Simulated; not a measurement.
Input of a run:

input.yaml

```yaml
crystal:
  lattice:
    - [3.93597051, 0.0, 0.0]
    - [0.0, 3.93597051, 0.0]
    - [0.0, 0.0, 3.93597051]
  atoms:
    - { symbol: Rb, position: [0.029998, 0.004853, -0.017729] }
    - { symbol: Cl, position: [0.503143, 0.49177, 0.508606] }
hamiltonian:
  xc: r2scan
  pseudopotentials: { kind: paw_fr }
  dispersion: rvv10
magnetization:
  noncollinear: true
  spin_orbit: true
kpoints:
  mp_grid: { grid: [5, 5, 5] }
  band_path:
    path:
      - [[0.0, 0.0, 0.0], [0.0, 0.5, 0.0], [0.5, 0.5, 0.0], [0.0, 0.0, 0.0], [0.5, 0.5, 0.5], [0.0, 0.5, 0.0]]
      - [[0.5, 0.5, 0.0], [0.5, 0.5, 0.5]]
    npoints: 14
scf:
  occupations: { method: fermi_dirac, width: 0.025 }
  n_extra_bands: 6
  eigensolver: { kind: davidson }
output:
  forces: true
  stress: true
  eigenvalues: true
  fatbands: true
basis:
  precision: f64
```

Potentials or basis: built-in PAW.

Run with:

```bash
$ dft run input.yaml --threads 1 --pin off --max-ram 2560MiB --backend cpu --events-out ev --progress --plain --runs-dir out
```

Predict the band gap on the k mesh.

5.70 eV, indirect (least direct gap 5.71 eV).

Estimate the largest force.

0.167 eV/Å.

Levels at the corners of the path, in eV from the valence-band top:
| point | band 12 | band 13 | band 14 | band 15 | band 16 | band 17 | band 18 | band 19 | band 20 | band 21 |
| --- | --- | --- | --- | --- | --- | --- | --- | --- | --- | --- |
| Γ | -0.19 | -0.05 | -0.05 | -0.04 | -0.04 | 5.67 | 5.67 | 6.75 | 6.75 | 6.77 |
| X | -1.51 | -0.23 | -0.23 | -0.15 | -0.15 | 8.10 | 8.10 | 8.82 | 8.82 | 8.98 |
| M | -0.86 | -0.84 | -0.84 | 0.00 | 0.00 | 6.80 | 6.80 | 7.61 | 7.61 | 9.56 |
| Γ | -0.19 | -0.05 | -0.05 | -0.04 | -0.04 | 5.67 | 5.67 | 6.75 | 6.75 | 6.77 |
| R | -1.28 | -1.19 | -1.19 | -1.19 | -1.19 | 9.89 | 9.89 | 10.05 | 10.05 | 10.25 |
| X | -1.51 | -0.23 | -0.23 | -0.15 | -0.15 | 8.10 | 8.10 | 8.82 | 8.82 | 8.98 |
| M | -0.86 | -0.84 | -0.84 | 0.00 | 0.00 | 6.80 | 6.80 | 7.61 | 7.61 | 9.56 |
| R | -1.28 | -1.19 | -1.19 | -1.19 | -1.19 | 9.89 | 9.89 | 10.05 | 10.05 | 10.25 |

Caveat: the PAW data sets come from PBE, with cores solved anew for the run's functional, which leaves a small shift of forces and pressure.

The run behind this (2 atoms in its input) took 2.2 min of wall time on one thread of Arm Neoverse V1, with a peak memory of 0.69 GiB. The host was shared with other jobs. The program was a development build.
